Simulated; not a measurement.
Input and command of a calculation (plane waves; scalar-relativistic PAW potentials unless the input names others):

```yaml
crystal:
  lattice:
    - [3.4022130975, 0.0, 0.0]
    - [0.0, 35.9088537013, 0.0]
    - [0.0, 0.0, 4.5515399909]
  atoms:
    - { symbol: P, position: [0.0, 0.970192499, 0.5879668096] }
    - { symbol: P, position: [0.0, 0.029807501, 0.4120331904] }
    - { symbol: P, position: [0.5, 0.029807501, 0.0879668096] }
    - { symbol: P, position: [0.5, 0.970192499, 0.9120331904] }
basis:
  ecutwfc: 420
kpoints:
  mp_grid: { grid: [1, 1, 1] }
hamiltonian:
  xc: pbe
scf:
  occupations: { method: gaussian, width: 0.02 }
  max_iter: 60
output:
  forces: true
  eigenvalues: true
  stress: true
relax:
  adjacent_minimum: "off"
  f_tol: 0.008
  max_steps: 40
  cell: { stress_tol: 0.015, fix: [a, b, gamma] }
```

```bash
dft run input.yaml --threads 1 --pin off --max-ram 2560MiB --backend cpu --events-out ev --progress --plain --runs-dir out
```

Abridged log:
```
The last accepted step is kept in <dir> (removed where the run ends without a failure and the disk answers)
Pseudopotentials: kind: paw
Pseudopotential: P, paw, valence charge 5, recommended cutoff 420 eV (normal)
Functional definition: PBE
Crystal: 4 atoms, lattice volume = 556.060 Å³
Basis set: ecut = 420 eV, 10941 PW (Γ), exchange–correlation on 48×486×64 points (8 copies of the dense FFT grid, shifted against one another)
Bands: 14, of which v1, the nominal top of the filled ones, is band 10 counted from 1 (9 counted from 0)
Symmetry: 8 space group operations
Space group: Pmna (ITA 53), of the structure as read, at distance tolerance 8.2e-5 Å
k-points: 1
Initial density: superposition of atomic densities (neutral atoms: chi_scale 0, normalization atom), corrected by the library's trained network
Initial wavefunctions: pseudopotential atomic-orbital guess
Functional: x = pbe(κ = 0.804, μ = 0.21951497), c = pbe(β = 0.06672455)
SCF iter   1: F=—  HF=-3016.442372 eV  |F-HF|=—  |Δ(HF+E_count)|=         —  Δρ=1.13e-2  dr2=6.95e-1  ethr=1.77e-3  ⟨swp⟩=9.0  Hψ=110  notcnv=0
SCF iter   2: F=—  HF=-3016.357288 eV  |F-HF|=—  |Δ(HF+E_count)|=   8.51e-2  Δρ=6.06e-3  dr2=1.63e-1  ethr=1.77e-3  ⟨swp⟩=2.0  Hψ=31  notcnv=0
SCF iter   3: F=—  HF=-3016.368809 eV  |F-HF|=—  |Δ(HF+E_count)|=   1.15e-2  Δρ=2.06e-3  dr2=5.44e-2  ethr=8.13e-4  ⟨swp⟩=3.0  Hψ=26  notcnv=0
SCF iter   4: F=—  HF=-3016.359597 eV  |F-HF|=—  |Δ(HF+E_count)|=   9.21e-3  Δρ=3.95e-4  dr2=7.51e-4  ethr=2.72e-4  ⟨swp⟩=3.0  Hψ=26  notcnv=0
SCF iter   5: F=—  HF=-3016.359951 eV  |F-HF|=—  |Δ(HF+E_count)|=   3.54e-4  Δρ=1.29e-4  dr2=8.44e-5  ethr=3.75e-6  ⟨swp⟩=2.0  Hψ=27  notcnv=0
SCF iter   6: F=—  HF=-3016.360049 eV  |F-HF|=—  |Δ(HF+E_count)|=   9.84e-5  Δρ=1.56e-5  dr2=1.55e-6  ethr=4.22e-7  ⟨swp⟩=2.0  Hψ=24  notcnv=0
SCF iter   7: F=-3016.360050 eV  HF=-3016.360050 eV  |F-HF|=5.47e-8  |Δ(HF+E_count)|=   1.00e-6  Δρ=2.71e-6  dr2=8.62e-8  ethr=5.00e-10  ⟨swp⟩=7.0  Hψ=91  notcnv=0
SCF 1 converged in 7 iterations: F = -3016.360050 eV  dr2 = 8.62e-8
relax step   1: F+E_penalty+E_count = -3016.36005022 eV  Δ(F+E_penalty+E_count) = +0.000e0 eV  max|allowed force component| = 2.054e0 eV/Å  Δτ_max = 0.0000 Å  P = +1.268 GPa  Ω = 556.060 Å³  fix = [a, b, gamma]  reactions: a +0.326, b +0.848 GPa (7 SCF iters, dr2 threshold 1.00e-7 eV, accepted)
Crystal: 4 atoms, lattice volume = 576.175 Å³
Basis set: ecut = 420 eV, 11277 PW (Γ), exchange–correlation on 48×486×64 points (8 copies of the dense FFT grid, shifted against one another)
Initial density: handed on by an earlier stage of this run
Initial wavefunctions: those handed on with the density
SCF iter   1: F=—  HF=-3016.998134 eV  |F-HF|=—  |Δ(HF+E_count)|=         —  Δρ=4.01e-3  dr2=7.73e-2  ethr=4.08e-4  ⟨swp⟩=2.0  Hψ=117  notcnv=0
   ...
SCF iter   5: F=-3017.441572 eV  HF=-3017.441572 eV  |F-HF|=6.26e-9  |Δ(HF+E_count)|=   4.50e-8  Δρ=1.18e-6  dr2=9.79e-9  ethr=5.25e-11  ⟨swp⟩=6.0  Hψ=87  notcnv=0
SCF 8 converged in 5 iterations: F = -3017.441572 eV  dr2 = 9.79e-9
relax step   8: F+E_penalty+E_count = -3017.44157225 eV  Δ(F+E_penalty+E_count) = -2.247e-4 eV  max|allowed force component| = 6.008e-4 eV/Å  Δτ_max = 0.0040 Å  P = +0.225 GPa  Ω = 555.752 Å³  energy of the carried Pulay correction = +5.331e-6 eV  fix = [a, b, gamma]  reactions: a +0.675, b -0.001 GPa (5 SCF iters, dr2 threshold 1.05e-8 eV, accepted)
Initial wavefunctions: pseudopotential atomic-orbital guess (no wavefunctions were taken with the density)
SCF iter   1: F=—  HF=-3017.441802 eV  |F-HF|=—  |Δ(HF+E_count)|=         —  Δρ=3.29e-6  dr2=5.17e-8  ethr=4.01e-6  ⟨swp⟩=3.0  Hψ=165  notcnv=0
SCF iter   2: F=—  HF=-3017.441572 eV  |F-HF|=—  |Δ(HF+E_count)|=   2.30e-4  Δρ=2.17e-6  dr2=3.36e-8  ethr=2.58e-10  ⟨swp⟩=6.0  Hψ=47  notcnv=0
SCF iter   3: F=—  HF=-3017.441572 eV  |F-HF|=—  |Δ(HF+E_count)|=   2.22e-9  Δρ=1.30e-6  dr2=1.01e-8  ethr=1.68e-10  ⟨swp⟩=2.0  Hψ=18  notcnv=0
SCF iter   4: F=—  HF=-3017.441572 eV  |F-HF|=—  |Δ(HF+E_count)|=   2.36e-9  Δρ=2.72e-7  dr2=6.72e-10  ethr=5.04e-11  ⟨swp⟩=2.0  Hψ=24  notcnv=0
SCF iter   5: F=—  HF=-3017.441572 eV  |F-HF|=—  |Δ(HF+E_count)|=  1.73e-11  Δρ=6.15e-8  dr2=4.00e-11  ethr=3.36e-12  ⟨swp⟩=2.0  Hψ=26  notcnv=0
SCF iter   6: F=—  HF=-3017.441572 eV  |F-HF|=—  |Δ(HF+E_count)|=  6.59e-11  Δρ=3.29e-8  dr2=6.62e-12  ethr=1.00e-12  ⟨swp⟩=2.0  Hψ=15  notcnv=0
SCF iter   7: F=-3017.441572 eV  HF=-3017.441572 eV  |F-HF|=9.09e-12  |Δ(HF+E_count)|=  1.09e-11  Δρ=8.50e-9  dr2=2.73e-13  ethr=1.00e-12  ⟨swp⟩=8.0  Hψ=82  notcnv=0
SCF 9 converged in 7 iterations: F = -3017.441572 eV  dr2 = 2.73e-13
SCF converged after 7 iterations
Free energy (F): -3017.441572 eV
Harris-Foulkes:  -3017.441572 eV  (|F-HF|=9.09e-12)
Internal energy: -3017.441572 eV  (E = F + TS)
E sigma→0 (E₀):  -3017.441572 eV
Fermi energy:    -2.540951 eV
--- Forces (eV/Å), atoms counted from 1 ---
  atom   1  P      0.00000000     0.00057229     0.00012217
  atom   2  P      0.00000000    -0.00057229    -0.00012217
  atom   3  P      0.00000000    -0.00057229     0.00012217
  atom   4  P      0.00000000     0.00057229    -0.00012217
--- Stress (GPa, compression-positive) ---
        0.674053       0.000000       0.000000
        0.000000      -0.001008       0.000000
        0.000000       0.000000       0.000629
  P = ⅓ Tr σ = 0.2246 GPa (2.246 kbar)
--- Relaxed structure (8 steps of the walk, 7 accepted, 1 SCFs on fresh bases) ---
  F+E_penalty+E_count = -3017.44157225 eV   max|allowed force component| = 5.723e-4 eV/Å   (the final SCF, on the basis selected at the relaxed cell)
  cell:  # Å, volume = 555.7524 Å³
    - [3.4022130975, 0.0, 0.0]
    - [0.0, 35.9088537013, 0.0]
    - [0.0, 0.0, 4.54902457]
  atoms:
    - { symbol: P, position: [0.0, 0.96741475, 0.52879996] }
    - { symbol: P, position: [0.0, 0.03258524, 0.47120003] }
    - { symbol: P, position: [0.49999999, 0.03258524, 0.02879996] }
    - { symbol: P, position: [0.49999999, 0.96741475, 0.97120003] }
```

Question: What should be changed?

Answer: The fault is one k-point for a small cell (kpoints.mp_grid.grid: [8, 1, 6] → [1, 1, 1], the first being the value of the sound run). Setting it back cures it. The run converged all the same, with an energy at zero smearing 1.3 eV/atom above the reference's, a relaxed volume of 138.94 Å³/atom, pressure 0.22 GPa, largest force 0.001 eV/Å, gap on the mesh 0.69 eV, so convergence alone doesn't show that an input is right. A reference run from the same start on usual settings converged, and the end of its own relaxation has a relaxed volume of 138.05 Å³/atom, pressure -0.22 GPa, largest force 0.000 eV/Å, gap on the mesh 0.97 eV.

It took 17 s on 1 thread of Arm Neoverse V1, with other jobs on the host, peak memory 0.44 GiB.